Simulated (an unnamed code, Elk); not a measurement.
**ZnO: eigenvalues along the path**

```
Zn O
1.0
     3.18307    0.00000    0.00000
    -1.59153    2.75662    0.00000
     0.00000    0.00000    5.09757
Zn O
2 2
Direct
  0.33333 0.66667 0.00000
  0.66667 0.33333 0.50000
  0.33333 0.66667 0.38210
  0.66667 0.33333 0.88210
```

Atoms are numbered in the order listed.

The cell is a measured one (Crystallography Open Database entry 9004178); the temperature and pressure of the measurement aren't taken into account, and nothing was relaxed. The listed cell was then made from it by scaling, straining or moving an atom.

These are results of DFT, PBE, all-electron APW+lo, Dirac cores, scalar-relativistic bands in Elk 11.2.3 with local patches, not measurements.

Settings: a Γ-centred 10×10×6 k mesh, Fermi–Dirac smearing of 0.0136 eV, R·Kmax = 8 on the mean sphere radius, lmax = 10, no spin polarisation; the unnamed code's LAPW agrees with Elk's plain run of this crystal within 0.15 eV in the gap (where the two part, Elk's levels and gaps are left out).

Path points, in fractions of the reciprocal vectors: Γ (0.000, 0.000, 0.000), M (0.500, 0.000, 0.000), K (0.333, 0.333, 0.000), A (0.000, 0.000, 0.500), L (0.500, 0.000, 0.500), H (0.333, 0.333, 0.500). Levels in eV from the valence-band top; bands 7 to 30, counted from the lowest band of the run. The gap is 0.91 eV, direct at Γ.

```
# k(1/Å) point b7 b8 b9 b10 b11 b12 b13 b14 b15 b16 b17 b18 b19 b20 b21 b22 b23 b24 b25 b26 b27 b28 b29 b30
0.000 Γ -18.60 -17.77 -6.09 -6.04 -6.04 -5.94 -5.84 -5.84 -4.67 -4.67 -4.42 -4.42 -4.11 -0.86 -0.86 -0.12 0.00 0.00 0.91 5.46 8.48 13.20 13.20 14.54
0.228 - -18.53 -17.74 -6.12 -6.01 -6.00 -5.91 -5.84 -5.79 -4.70 -4.67 -4.42 -4.38 -4.12 -1.23 -1.00 -0.60 -0.19 -0.08 1.64 5.89 8.47 12.15 13.32 13.83
0.456 - -18.37 -17.67 -6.28 -5.94 -5.92 -5.81 -5.68 -5.65 -4.76 -4.67 -4.40 -4.28 -4.13 -2.13 -1.38 -1.37 -0.41 -0.30 2.80 6.87 8.40 10.55 12.56 13.62
0.684 - -18.14 -17.60 -6.40 -6.00 -5.82 -5.65 -5.45 -5.35 -4.81 -4.61 -4.39 -4.28 -4.00 -3.06 -2.12 -1.87 -0.76 -0.59 4.05 7.72 8.22 9.33 11.64 12.90
0.912 - -17.92 -17.56 -6.40 -6.09 -5.76 -5.48 -5.25 -5.23 -4.69 -4.53 -4.38 -4.20 -4.06 -3.53 -2.76 -2.30 -1.16 -0.84 5.26 7.65 7.82 8.94 11.15 12.59
1.140 M -17.82 -17.57 -6.33 -6.18 -5.74 -5.39 -5.26 -5.17 -4.63 -4.47 -4.37 -4.29 -3.80 -3.79 -3.00 -2.48 -1.37 -0.95 6.07 6.97 7.74 8.93 10.97 12.71
1.304 - -17.80 -17.57 -6.29 -6.10 -5.76 -5.43 -5.24 -5.14 -4.63 -4.51 -4.36 -4.30 -3.78 -3.74 -3.07 -2.55 -1.44 -1.06 6.27 7.17 7.75 8.94 10.97 12.73
1.469 - -17.76 -17.57 -6.19 -5.88 -5.78 -5.51 -5.18 -5.09 -4.66 -4.58 -4.36 -4.35 -3.77 -3.62 -3.41 -2.54 -1.66 -1.32 6.79 7.62 7.77 8.93 11.00 12.15
1.633 - -17.70 -17.59 -6.11 -5.77 -5.63 -5.53 -5.08 -5.02 -4.70 -4.63 -4.47 -4.45 -3.86 -3.70 -3.55 -2.35 -1.90 -1.63 7.45 7.78 8.01 8.74 11.05 11.47
1.798 K -17.63 -17.63 -6.08 -5.69 -5.69 -5.37 -4.94 -4.94 -4.76 -4.64 -4.64 -4.59 -3.95 -3.63 -3.63 -2.05 -2.05 -1.92 7.77 8.09 8.09 8.32 11.14 11.15
2.017 - -17.75 -17.57 -6.09 -5.89 -5.60 -5.58 -5.10 -4.99 -4.79 -4.68 -4.37 -4.36 -3.89 -3.69 -3.29 -2.60 -1.66 -1.57 6.86 7.80 8.54 8.75 11.25 11.41
2.236 - -17.93 -17.56 -6.18 -6.08 -5.70 -5.63 -5.24 -5.21 -4.81 -4.62 -4.37 -4.16 -3.97 -3.04 -3.01 -2.64 -1.20 -1.10 5.42 7.88 8.94 8.96 11.27 11.93
2.456 - -18.16 -17.61 -6.29 -6.05 -5.77 -5.76 -5.44 -5.41 -4.80 -4.65 -4.39 -4.25 -4.00 -2.69 -2.37 -1.82 -0.72 -0.69 4.02 7.76 8.50 9.64 11.48 12.78
2.675 - -18.38 -17.68 -6.23 -6.02 -5.86 -5.84 -5.71 -5.65 -4.75 -4.68 -4.41 -4.28 -4.13 -1.93 -1.62 -1.15 -0.38 -0.33 2.73 6.82 8.42 10.76 12.44 13.62
2.894 - -18.54 -17.74 -6.11 -6.05 -5.98 -5.91 -5.85 -5.79 -4.69 -4.67 -4.42 -4.38 -4.12 -1.19 -1.02 -0.56 -0.19 -0.08 1.60 5.86 8.47 12.22 13.25 13.96
3.114 Γ -18.60 -17.77 -6.09 -6.04 -6.04 -5.94 -5.84 -5.84 -4.67 -4.67 -4.42 -4.42 -4.11 -0.86 -0.86 -0.12 0.00 0.00 0.91 5.46 8.48 13.20 13.20 14.54
3.319 - -18.54 -17.83 -6.18 -6.04 -6.04 -6.01 -5.86 -5.86 -4.65 -4.65 -4.43 -4.43 -3.80 -0.80 -0.80 -0.66 -0.06 -0.06 1.55 5.21 8.69 13.20 13.20 13.53
3.524 - -18.40 -17.99 -6.29 -6.15 -6.01 -6.01 -5.91 -5.91 -4.59 -4.59 -4.46 -4.46 -3.10 -1.45 -0.64 -0.64 -0.21 -0.21 2.58 4.56 9.32 11.85 13.27 13.27
3.730 A -18.20 -18.19 -6.28 -6.28 -5.97 -5.97 -5.97 -5.97 -4.52 -4.52 -4.52 -4.52 -2.28 -2.28 -0.42 -0.42 -0.42 -0.42 3.63 3.63 10.38 10.38 13.49 13.49
3.920 - -18.16 -18.16 -6.31 -6.31 -5.94 -5.94 -5.94 -5.94 -4.52 -4.52 -4.52 -4.52 -2.28 -2.28 -0.63 -0.63 -0.50 -0.50 3.86 3.86 10.36 10.36 13.01 13.01
4.110 - -18.07 -18.07 -6.39 -6.39 -5.87 -5.87 -5.86 -5.86 -4.52 -4.52 -4.52 -4.52 -2.33 -2.33 -1.08 -1.07 -0.72 -0.72 4.38 4.38 10.20 10.20 12.24 12.24
4.300 - -17.95 -17.94 -6.47 -6.47 -5.76 -5.76 -5.74 -5.74 -4.52 -4.52 -4.50 -4.50 -2.61 -2.61 -1.40 -1.40 -1.02 -1.02 4.96 4.96 9.75 9.75 11.87 11.87
4.490 - -17.81 -17.81 -6.53 -6.53 -5.63 -5.63 -5.62 -5.62 -4.49 -4.49 -4.47 -4.47 -3.14 -3.14 -1.48 -1.48 -1.33 -1.33 5.45 5.45 9.24 9.24 11.74 11.74
4.680 - -17.72 -17.72 -6.55 -6.55 -5.53 -5.53 -5.50 -5.50 -4.46 -4.46 -4.41 -4.41 -3.65 -3.65 -1.57 -1.57 -1.47 -1.47 5.76 5.76 8.92 8.92 11.62 11.63
4.870 L -17.68 -17.68 -6.56 -6.56 -5.50 -5.50 -5.45 -5.45 -4.44 -4.44 -4.34 -4.34 -3.90 -3.90 -1.66 -1.66 -1.46 -1.46 5.86 5.86 8.82 8.82 11.56 11.56
5.034 - -17.67 -17.67 -6.51 -6.51 -5.55 -5.55 -5.41 -5.41 -4.47 -4.47 -4.30 -4.30 -3.89 -3.89 -1.87 -1.87 -1.41 -1.41 6.08 6.08 8.83 8.83 11.21 11.21
5.199 - -17.65 -17.65 -6.38 -6.38 -5.65 -5.65 -5.35 -5.35 -4.53 -4.53 -4.21 -4.21 -3.86 -3.86 -2.30 -2.30 -1.37 -1.37 6.66 6.66 8.85 8.85 10.40 10.40
5.363 - -17.63 -17.63 -6.21 -6.21 -5.77 -5.77 -5.27 -5.27 -4.61 -4.61 -4.11 -4.11 -3.84 -3.84 -2.73 -2.73 -1.35 -1.35 7.42 7.42 8.79 8.79 9.54 9.54
5.528 H -17.62 -17.62 -6.12 -6.12 -5.84 -5.84 -5.21 -5.21 -4.66 -4.66 -4.06 -4.06 -3.84 -3.84 -2.90 -2.90 -1.34 -1.34 8.16 8.16 8.32 8.32 9.22 9.22
5.747 - -17.65 -17.65 -6.25 -6.25 -5.76 -5.76 -5.33 -5.33 -4.57 -4.57 -4.19 -4.19 -3.70 -3.70 -2.64 -2.64 -1.35 -1.35 7.17 7.17 8.98 8.98 9.67 9.67
5.966 - -17.74 -17.74 -6.40 -6.40 -5.74 -5.74 -5.48 -5.48 -4.51 -4.51 -4.37 -4.37 -3.29 -3.29 -2.09 -2.09 -1.38 -1.38 6.22 6.22 9.25 9.25 10.66 10.66
6.186 - -17.88 -17.88 -6.46 -6.45 -5.80 -5.80 -5.62 -5.62 -4.51 -4.51 -4.48 -4.48 -2.76 -2.76 -1.52 -1.52 -1.29 -1.29 5.37 5.37 9.65 9.65 11.47 11.47
6.405 - -18.03 -18.03 -6.41 -6.41 -5.88 -5.88 -5.79 -5.79 -4.52 -4.52 -4.51 -4.51 -2.37 -2.37 -1.18 -1.18 -0.85 -0.85 4.58 4.58 10.12 10.12 12.05 12.05
6.624 - -18.15 -18.15 -6.32 -6.32 -5.94 -5.94 -5.92 -5.92 -4.52 -4.52 -4.52 -4.52 -2.28 -2.28 -0.69 -0.69 -0.53 -0.53 3.92 3.92 10.35 10.35 12.89 12.89
6.843 A -18.20 -18.19 -6.28 -6.28 -5.97 -5.97 -5.97 -5.97 -4.52 -4.52 -4.52 -4.52 -2.28 -2.28 -0.42 -0.42 -0.42 -0.42 3.63 3.63 10.38 10.38 13.49 13.49
```

Wall time of the runs with 4 atoms in the input: unnamed code, 92 s. They ran on one thread of Arm Neoverse N1 or Intel Xeon 6975P-C (Granite Rapids), where recorded. Some hosts were shared with other jobs. The unnamed code was a development build.
